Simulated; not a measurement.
## TlNi₂S₂: experiment and calculation

**The experiment to reproduce.**

From “Superconductivity and Disorder Effect in TlNi2Se2-xSx crystals”, 2013, arxiv:1305.1033, for a bulk crystal of TlNi2S2 at 300 K: lattice constant a 3.79 Å; lattice constant c 12.77 Å.

The results are compared with them further down.

All numbers below come from an electronic-structure code, DFT PBE+D3(BJ), scalar-relativistic, plane waves, PAW.

Cutoff 420 eV; k points 14×14×14 on the computed 5-atom cell (Γ-centred); Gaussian smearing, width 0.10 eV; no spin polarisation.

Relaxed structure, symmetry kept:

```cif
data_structure
_symmetry_space_group_name_H-M 'I4/mmm'
_symmetry_Int_Tables_number 139
_cell_length_a 3.7548
_cell_length_b 3.7548
_cell_length_c 12.5266
_cell_angle_alpha 90.000
_cell_angle_beta 90.000
_cell_angle_gamma 90.000
_cell_volume 176.61
loop_
_atom_site_label
_atom_site_type_symbol
_atom_site_symmetry_multiplicity
_atom_site_Wyckoff_symbol
_atom_site_fract_x
_atom_site_fract_y
_atom_site_fract_z
_atom_site_occupancy
Tl1 Tl 2 a 0.00000 0.00000 0.00000 1
Ni1 Ni 4 d 0.00000 0.50000 0.25000 1
S1 S 4 e 0.00000 0.00000 0.34677 1
```

| Quantity | Value |
| --- | --- |
| Space group | I4/mmm (No. 139) |
| Volume per atom | 17.66 Å³ |
| Kohn–Sham band gap | none (metal) |
| Density of states at the Fermi level | 4.60 states/eV per cell |
| Löwdin character within 0.5 eV of the Fermi level | Ni 3d 60 %, S 3p 30 % |
| Bulk modulus | 53 GPa |
| Its pressure derivative | 5.8 |
| Bader charges (e) | Tl (1 in the cell) 0.56, Ni (2 in the cell) 0.43, S (2 in the cell) -0.71 |

Spin-orbit coupling is left out, which matters for the bands of heavy elements. Spin polarisation was left out, and a magnetic state may lie lower.

A ferromagnetic start lost its moments in a first run, so spin was left out; other magnetic orders weren't tried.

Measured lattice constant a of TlNi2S2: 3.79 Å (300 K; the paper above). This calculation gives 3.755 Å (-0.9 %). The measured value has few digits, which limits the comparison. Measured lattice constant c of TlNi2S2: 12.77 Å (300 K; the paper above). This calculation gives 12.527 Å (-1.9 %). The calculation is for 0 K without zero-point motion. The calculated magnetic order may not be the real one, and cell, gap and energy hang on it, so these differences aren't the functional's alone.

Cost: 7 runs of about 24 core-minutes in all, on Arm Neoverse V1 (shared hosts).